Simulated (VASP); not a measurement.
Crystal: ScF3.

```xyz
4
Lattice="4.0125 0.0000 0.0000 0.0000 4.0125 0.0000 0.0000 0.0000 4.0125" Properties=species:S:1:pos:R:3 pbc="T T T"
Sc    0.0000    0.0000    0.0000
F     0.0000    0.0000    2.0062
F     0.0000    2.0062    0.0000
F     2.0062    0.0000    0.0000
```

| Quantity | Value |
| --- | --- |
| Program | VASP 6.6.1 |
| Task | relaxation of cell and atoms |
| Functional | PBE |
| Dispersion | rVV10 |
| Potentials or basis | VASP PAW PBE potentials, release 64 (Sc_sv, F) |
| Cutoff | 600 eV |
| k mesh | 7 × 7 × 7 |
| Occupations | fermi-dirac, width 0.05 eV |
| Spin | no spin polarisation |

At the start: pressure 3.3 GPa; volume 16.15 Å³/atom.

Question: How do energy, volume and symmetry change on relaxing?

Answer: Over 3 steps the energy falls by 5.5 meV/atom and the volume is 16.70 Å³/atom (+3.4 %); space group Pm-3m (No. 221, to 0.05 Å).

The path:
```
step  energy change (eV)  largest force (eV/Å)  pressure (GPa)  volume (Å³)
   1              0.0000                0.0000            3.30        64.60
   2             -0.0183                0.0000           -1.25        67.76
   3             -0.0220                0.0000            0.00        66.80
```

Final structure:
```yaml
crystal:
  lattice:
    - [4.05759, 0.00000, 0.00000]
    - [0.00000, 4.05759, 0.00000]
    - [0.00000, 0.00000, 4.05759]
  atoms:
    - { symbol: Sc, position: [0.00000, 0.00000, 0.00000] }
    - { symbol: F, position: [0.00000, 0.00000, 0.50000] }
    - { symbol: F, position: [0.00000, 0.50000, 0.00000] }
    - { symbol: F, position: [0.50000, 0.00000, 0.00000] }
```

The VASP run behind this (4 atoms in its input) took 3.2 min of wall time on one MPI rank of Intel Xeon Platinum 8488C (Sapphire Rapids). Launch command: `mpirun -np 1 vasp_std > vasp.out`. The host was shared, so the time is rough.
